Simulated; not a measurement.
## MnRh under changes of volume

One of the cells (14.103 Å³/atom); the others are scaled copies at fixed shape and fractional positions:

```
CELL_PARAMETERS angstrom
3.04400 0.00000 0.00000
0.00000 3.04400 0.00000
0.00000 0.00000 3.04400
ATOMIC_POSITIONS crystal
Rh 0.50000 0.50000 0.50000
Mn 0.00000 0.00000 0.00000
```

| Property | Result |
| --- | --- |
| Program | unnamed code |
| Functional | r2SCAN |
| Potentials or basis | built-in PAW |
| Cutoff | 500 eV (not typed: the program's choice for these potentials) |
| k mesh | 9 × 9 × 9 |
| Occupations | fermi-dirac, width 0.05 eV |
| Spin | collinear spin, ferromagnetic start |
| Starting moments | [0.6, 4.0] μB |

```tsv
volume (Å³/atom)	energy over the lowest point (meV/atom)	pressure (GPa)	moment (μB per cell)
13.257	13.48	8.5	4.10
13.539	2.84	3.9	4.10
13.821	0.00	-0.3	4.11
14.103	3.97	-3.8	4.13
14.385	13.70	-6.8	4.17
14.667	?	?	?
14.949	46.92	-11.5	4.27
```

Q: What does the run at 14.667 Å³/atom give?

A: Energy over the lowest point 28.22 meV/atom; pressure -9.4 GPa; moment 4.22 μB per cell.

Worked out: A Birch-Murnaghan fit of order 3 (a polynomial in V^(-2/3)) to the other rows has its minimum at 13.79 Å³/atom with B0 = V·E''(V) = 190 GPa and B' = 6.8. It gives 28.25 meV/atom at 14.667 Å³/atom, against the run's 28.22, and -dE/dV = -9.5 GPa, against -9.4. A parabola through the other rows of the moment, of slope 0.184 μB per Å³/atom there, gives 4.21 μB, against the run's 4.22.

Energies are extrapolated to zero smearing.

Caveats: the magnetic or orbital state may not be the lowest; the PAW data sets come from PBE, with cores solved anew for the run's functional, which leaves a small shift of forces and pressure.

Cost: 7 timed runs behind this (r2SCAN single point; inputs of 2 atoms) took 5.7 to 6.4 s of wall time each (median 6 s), on 2 threads of Arm Neoverse V1. Launch command: `dft run input.yaml --threads 2 --pin off --max-ram 5632MiB --backend cpu --events-out ev --progress --plain --runs-dir out`. The hosts were shared, and the program was a development build.
